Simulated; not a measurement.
What is wrong with this input? (Hf3Si2)

The input below was meant for crystalline Hf3Si2, with PBE, plane waves and PAW.

```yaml
crystal:
  lattice:
    - [6.98985191, 0.0, 0.0]
    - [0.0, 6.98985191, 0.0]
    - [0.0, 0.0, 3.66328402]
  atoms:
    - { symbol: Hf, position: [0.67322933, 0.82677067, 0.5] }
    - { symbol: Hf, position: [0.82677067, 0.32677067, 0.5] }
    - { symbol: Hf, position: [0.32677067, 0.17322933, 0.5] }
    - { symbol: Hf, position: [0.17322933, 0.67322933, 0.5] }
    - { symbol: Hf, position: [0.5, 0.5, 0.0] }
    - { symbol: Hf, position: [0.0, 0.0, 0.0] }
    - { symbol: Si, position: [0.62360275, 0.12360275, 0.0] }
    - { symbol: Si, position: [0.87639725, 0.62360275, 0.0] }
    - { symbol: Si, position: [0.12360275, 0.37639725, 0.0] }
    - { symbol: Si, position: [0.37639725, 0.87639725, 0.0] }
basis:
  ecutwfc: 420
kpoints:
  mp_grid: { grid: [6, 6, 10] }
hamiltonian:
  xc: pbe
  hubbard: { sites: [{ species: Fe, l: d, u_eff: 4.0 }] }
scf:
  occupations: { method: gaussian, width: 0.1 }
output:
  forces: true
  stress: true
  eigenvalues: true
```

Command:

```bash
dft run input.yaml --threads 2 --pin off --max-ram 5120MiB --backend cpu --events-out ev --progress --plain --runs-dir out
```

From the log:

```text
Error: inconsistent input (hamiltonian.hubbard.sites[].species, crystal.atoms): hamiltonian.hubbard: Fe is not a species of this cell
```

Task: What is the cause?
A. A Hubbard U on a species that isn't in the cell
B. Two atoms' positions swapped
C. No empty bands beside a smearing
D. A smearing wider than the gap allows
E. An atom left out of the cell, with fixed occupations

Result: A. The entry names no atom of the cell. The cure is the entry removed.

The change to the input:

```diff
 hamiltonian:
-  hubbard: { sites: [{ species: Fe, l: d, u_eff: 4.0 }] }
```

Result of the mended run: a pressure of 1.99 GPa, a largest force of 0.053 eV/Å.

The mended run took 97 s on 2 threads of Intel(R) Xeon(R) Processor @ 2.50GHz (Skylake/Cascade Lake), on a shared host, peak memory 1.1 GiB.